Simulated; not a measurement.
A series in volume per atom on ScAs

Results calculated with an electronic-structure code, not measured. Periodic Kohn-Sham DFT of a crystal at fixed atoms; pressure and stress are positive in compression; the energy is the free energy less that of spherical unpolarised free atoms; site moments are those in the method's own spheres, positive along +z.

Cell of the first row (space group Fm-3m, No. 225):
```
ScAs
1.0
      0.0000     2.6880     2.6880
      2.6880     0.0000     2.6880
      2.6880     2.6880     0.0000
Sc As
1 1
Direct
  0.00000 0.00000 0.00000
  0.50000 0.50000 0.50000
```

Settings of every row: method all-electron LAPW; functional PBE; relativity scalar; k mesh 10x10x10; filling fermi-dirac; smearing width 0.03 eV; basis error target 0.5 meV/atom; nucleus gaussian.

Atom start moment: 0 on all atoms.

```csv
row,volume per atom (Å³),energy less free atoms (eV/atom),pressure (GPa)
1,19.421,-5.9747,5.678
2,20.03,-5.9902,2.566
3,20.65,?,?
4,21.269,-5.9894,-2.516
5,21.889,-5.9757,-4.543
```

Question: what energy less free atoms and pressure should row 3 give?

Worked fit of energy less free atoms. Take u = (V_r/V)^(2/3) − 1 with V_r = 20.649 Å³ an atom, which is twice the finite (Eulerian) strain; such expansions in the strain, on which the Birch-Murnaghan equation of state is built, carry the rest volume and the bulk modulus. The shown rows have u = 0.04172, 0.0205, -0.01953, -0.03813. Least squares give energy less free atoms = −5.99469 − 0.0315 × u + 12.238 × u² eV/atom; a straight line predicts inner rows, each left out in turn, worse (root mean square 0.011 against 1.8e-05 eV/atom). All shown rows lie on it to the printed digit. Its lowest point lies at u = 0.0013, or V = 20.61 Å³ an atom, and the curvature there gives the bulk modulus at fixed shape and fractions, B = (4/9)(1 + u)² E″(u)/V = 84.8 GPa. The withheld row has u = -3e-05, so the fit gives −5.99469 − 0.0315 × (-3e-05) + 12.238 × (-3e-05)² = -5.9947 eV/atom.

The calculation gave -5.9947 eV/atom. The fit meets it to the printed digit.

Worked fit of pressure. Take u = (V_r/V)^(2/3) − 1 with V_r = 20.649 Å³ an atom, which is twice the finite (Eulerian) strain; such expansions in the strain, on which the Birch-Murnaghan equation of state is built, carry the rest volume and the bulk modulus. The shown rows have u = 0.04172, 0.0205, -0.01953, -0.03813. Least squares give pressure = −0.1629 + 126.827 × u + 314.84 × u² GPa; a straight line predicts inner rows, each left out in turn, worse (root mean square 0.29 against 0.009 GPa). The rows lie off it by 0.002, -0.003, 0.004, -0.002. The pressure vanishes at u = 0.0013, or V = 20.61 Å³ an atom, and there the bulk modulus at fixed shape and fractions is B = −V dP/dV = (2/3)(1 + u) dP/du = 85.2 GPa. The withheld row has u = -3e-05, so the fit gives −0.1629 + 126.827 × (-3e-05) + 314.84 × (-3e-05)² = -0.167 GPa.

The calculation gave -0.163 GPa. The fit lies 0.004 GPa (2.5 % of the value, 0.039 % of the column's range) below it; its largest miss of a shown row is 0.004 GPa.

Run times: 5 timed runs behind this (inputs of 2 atoms) needed 9.9 to 23 s of wall time each (median 11 s), on one thread (processor not recorded). Launch command: `dft run input.yaml --threads 1 --pin off --max-ram 2048MiB --backend cpu --events-out ev --progress --plain --runs-dir out`. The program was a development build.
